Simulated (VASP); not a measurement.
Write the native input for VASP 6.6.1 that does the following.

| Quantity | Value |
| --- | --- |
| Task | relaxation of cell and atoms |
| Functional | LDA |
| Potentials or basis | VASP PAW LDA potentials, release 64 (Ti_sv, Ni) |
| Cutoff | 600 eV |
| k mesh | 14 × 10 × 8 |
| Occupations | methfessel-paxton, width 0.1 eV |
| Spin | no spin polarisation |
| Further INCAR settings | ALGO = Normal; EDIFF = 1e-06; IBRION = 2; EDIFFG = -0.01; NSW = 90; ISIF = 3 |

The structure of TiNi lies in POSCAR:

```
TiNi
1.0
    2.8837000000      0.0000000000      0.0000000000
    0.0000000000      4.1062000000      0.0000000000
   -0.6445746915      0.0000000000      4.6226773873
Ti Ni
2 2
Direct
    0.4113000000      0.7500000000      0.7184000000
    0.5887000000      0.2500000000      0.2816000000
    0.9613000000      0.2500000000      0.8252000000
    0.0387000000      0.7500000000      0.1748000000
```

The input as run:

INCAR

```
SYSTEM = TiNi
PREC     = Accurate       ! precision mode
ENCUT    = 600            ! plane-wave cutoff, eV
EDIFF    = 1E-6           ! SCF threshold, eV
ISMEAR   = 1              ! smearing method
SIGMA    = 0.1            ! smearing width, eV
LREAL    = .FALSE.        ! projectors in reciprocal space
LASPH    = .TRUE.         ! aspherical terms in the spheres
NELM     = 80             ! most SCF steps
ALGO     = Normal         ! electronic algorithm
ISIF     = 3              ! what is computed and relaxed
LWAVE    = .FALSE.        ! write WAVECAR
LCHARG   = .FALSE.        ! write CHGCAR
IBRION   = 2              ! ionic algorithm
NSW      = 90             ! ionic steps
EDIFFG   = -0.01          ! ionic threshold
KPAR     = 2
```

KPOINTS

```
regular mesh
0
G
  14 10 8
  0 0 0
```

Potentials or basis: VASP PAW LDA potentials, release 64 (Ti_sv, Ni).

Run with:

```bash
$ cat potpaw_LDA.64/Ti_sv/POTCAR potpaw_LDA.64/Ni/POTCAR > POTCAR
$ mpirun -np 2 vasp_std > vasp.out
```

Results of the run:

```yaml
Relaxed_volume: 12.86 Å³/atom
Relaxed_cell: a = 2.862 Å, b = 3.930 Å, c = 4.687 Å, α = 90.00°, β = 102.71°, γ = 90.00°
Space_group_after_relaxing_to_0.05_Å: P2_1/m (No. 11)
Energy_gained_by_relaxing: 39.0 meV/atom
Ionic_steps: 38
Pressure_after_relaxing: 0.0 GPa
Largest_force_after_relaxing: 0.007 eV/Å
Band_gap_on_the_k_mesh: none (metal or under the smearing width)
```

It took 47 min on 2 MPI ranks on AMD EPYC 9R45 96-Core Processor (Zen 5) (shared host), peak memory 0.62 GiB a rank.
